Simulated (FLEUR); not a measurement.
## CoPd under changes of volume

One of the cells (13.473 Å³/atom); the others are scaled copies at fixed shape and fractional positions:

```
Pd Co
1.0
     1.34593    0.77707    4.29392
    -1.34593    0.77707    4.29392
     0.00000   -1.55415    4.29392
Pd Co
1 1
Direct
  0.50000 0.50000 0.50000
  0.00000 0.00000 0.00000
```

The cell comes from a database or a generator and needn't be the stable form of this composition.

```yaml
Program: FLEUR MaX-R8.1 (later development tree)
Functional: LDA
Potentials_or_basis: all-electron
Basis: FLAPW
Kmax: 4.73 1/bohr
k_mesh: 11 × 11 × 11
Occupations: fermi-dirac, width 0.05 eV
Spin: collinear spin, ferromagnetic start
Starting_moments: "[0.0, 2.0] μB"
```

```tsv
volume (Å³/atom)	energy over the lowest point (meV/atom)	moment (μB per cell)
12.665	0.00	2.14
12.934	12.66	2.15
13.473	?	?
14.012	121.44	2.18
14.281	159.80	2.18
```

Question: What does the run at 13.473 Å³/atom give?

Answer: Energy over the lowest point 56.90 meV/atom; moment 2.17 μB per cell.

Worked out: A Birch-Murnaghan fit of order 2 (a polynomial in V^(-2/3)) to the other rows has its minimum at 12.33 Å³/atom, just outside them, with B0 = V·E''(V) = 220 GPa at fixed shape and positions, which overstates the stiffness. It gives 56.82 meV/atom at 13.473 Å³/atom, against the run's 56.90. A straight line through the other rows of the moment, of slope 0.0257 μB per Å³/atom, gives 2.16 μB, against the run's 2.17.

Energies are extrapolated to zero smearing.

Cost: 5 timed runs behind this (LDA equation of state; inputs of 2 atoms) took 5.9 to 7 min of wall time each (median 6.5 min), on one thread of Arm Neoverse V2. Launch command: `inpgen -f crystal.txt -profile fastHighL; fleur_MPI`. The hosts were shared with other jobs.
